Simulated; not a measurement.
## Sn across functionals

```xyz
1
Lattice="-2.0292 2.0292 1.6608 2.0292 -2.0292 1.6608 2.0292 2.0292 -1.6608" Properties=species:S:1:pos:R:3 pbc="T T T"
Sn    0.0000    0.0000    0.0000
```

Structure from Materials Project entry mp-55 (possibly hypothetical), not relaxed further.

No spin–orbit coupling, which matters for the heavy atoms here.

One fixed cell is solved with several functionals by LAPW (all electrons), scalar-relativistically. A positive pressure means that the functional wants a larger cell.

Numerical set-up: a Γ-centred 16×16×16 k mesh, Fermi–Dirac smearing of 0.05 eV, basis error target 1 meV/atom, no spin polarisation.

```csv
setting,P (GPa),"lowest level at Γ above −25 eV, from the valence-band top or, without a gap, the Fermi level (eV)"
PBE,?,-21.58
LDA,-3.12,-21.43
PBEsol,-1.82,-21.48
r²SCAN,-0.32,?
```

What belongs in the row "r²SCAN", column "lowest level at Γ above −25 eV, from the valence-band top or, without a gap, the Fermi level (eV)"?

-22.35.

Fill in "P (GPa)" for the row "PBE".

0.99.

Time and hardware: 4 timed runs behind this took 14 to 34 s of wall time each, on one thread (processor not recorded). The program was a development build.
